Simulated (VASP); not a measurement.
Input of a VASP 6.6.1 run:

Contents of INCAR:

```
ALGO = Normal
EDIFF = 1E-7
ENCUT = 520
GGA = PE
ISIF = 2
ISMEAR = -1
ISPIN = 2
LASPH = T
LCHARG = F
LMAXMIX = 4
LORBIT = 11
LREAL = F
LWAVE = F
MAGMOM = 1 1 1 1
NBANDS = 34
NELM = 100
PREC = Accurate
SIGMA = 0.05
```

KPOINTS

```
k-points
0
Gamma
  9 7 6
```

File POSCAR:

```
TiNi
1.0
    2.8837000000      0.0000000000      0.0000000000
    0.0000000000      4.1062000000      0.0000000000
   -0.6445746915      0.0000000000      4.6226773873
Ni Ti
2 2
Direct
    0.0608580000      0.7601770000      0.1736790000
    0.9583100000      0.2428890000      0.8299280000
    0.5762890000      0.2449520000      0.2760150000
    0.4038650000      0.7445350000      0.7096170000
```

Potentials or basis: VASP PAW PBE potentials, release 64 (Ni, Ti_sv).

The run is started by

```console
$ cat potpaw_PBE.64/Ni/POTCAR potpaw_PBE.64/Ti_sv/POTCAR > POTCAR
$ mpirun -np 1 vasp_std > vasp.out
```

Question: What does it give for the largest force?

Answer: 0.558 eV/Å.

Question: What does it give for the net moment?

Answer: 0.00 μB per cell.

Question: Estimate the pressure.

Answer: 1.1 GPa.

Question: Estimate the band gap on the k mesh.

Answer: None (metal or under the smearing width).

Stress tensor (GPa, compression positive):
```
 2.35 -0.01 -1.03
-0.01 -0.12 -0.51
-1.03 -0.51  1.17
```

The PBE single point behind this (4 atoms in its input) took 12 min (wall time) on one MPI rank of Intel Xeon Platinum 8488C (Sapphire Rapids). The host was shared, so the time is rough.
